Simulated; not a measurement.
Here is a calculation.

Contents of input.yaml:

```yaml
crystal:
  lattice:
    - [2.98806613, 0.0, 0.0]
    - [0.0, 2.98806613, 0.0]
    - [0.0, 0.0, 2.98806613]
  atoms:
    - { symbol: Ni, position: [0.0, 0.0, 0.0], spin: 1.0 }
    - { symbol: Ti, position: [0.5, 0.5, 0.5], spin: 1.0 }
hamiltonian:
  xc: pbesol
  pseudopotentials: { kind: paw }
magnetization:
  spin_polarized: true
kpoints:
  mp_grid: { grid: [9, 9, 9] }
  band_path:
    path:
      - [[0.0, 0.0, 0.0], [0.0, 0.5, 0.0], [0.5, 0.5, 0.0], [0.0, 0.0, 0.0], [0.5, 0.5, 0.5], [0.0, 0.5, 0.0]]
      - [[0.5, 0.5, 0.0], [0.5, 0.5, 0.5]]
    npoints: 14
scf:
  occupations: { method: fermi_dirac, width: 0.05 }
  n_extra_bands: 6
output:
  forces: true
  stress: true
  eigenvalues: true
  fatbands: false
  write_density: true
  write_potential: true
  elf: true
  volumetric_format: npy
```

Potentials or basis: built-in PAW.

Run with:

```bash
$ dft run input.yaml --threads 2 --pin off --max-ram 5632MiB --backend cpu --events-out ev --progress --plain --runs-dir out
```

(1) Estimate the pressure.

(2) Estimate the band gap on the k mesh.

(3) What does it give for the absolute moment?

(4) Predict the net moment.

Answers

(1) -3.1 GPa.

(2) none (metal or under the smearing width).

(3) 0.00 μB per cell.

(4) 0.00 μB per cell.

Caveat: the PAW data sets come from PBE, with cores solved anew for the run's functional, which leaves a small shift of forces and pressure; the starting moments weren't kept.

The PBEsol band structure behind this (2 atoms in its input) took 1.6 s on 2 threads of AMD EPYC 9R45 (Zen 5), with a peak memory of 0.42 GiB. The host was shared, and the program was a development build.
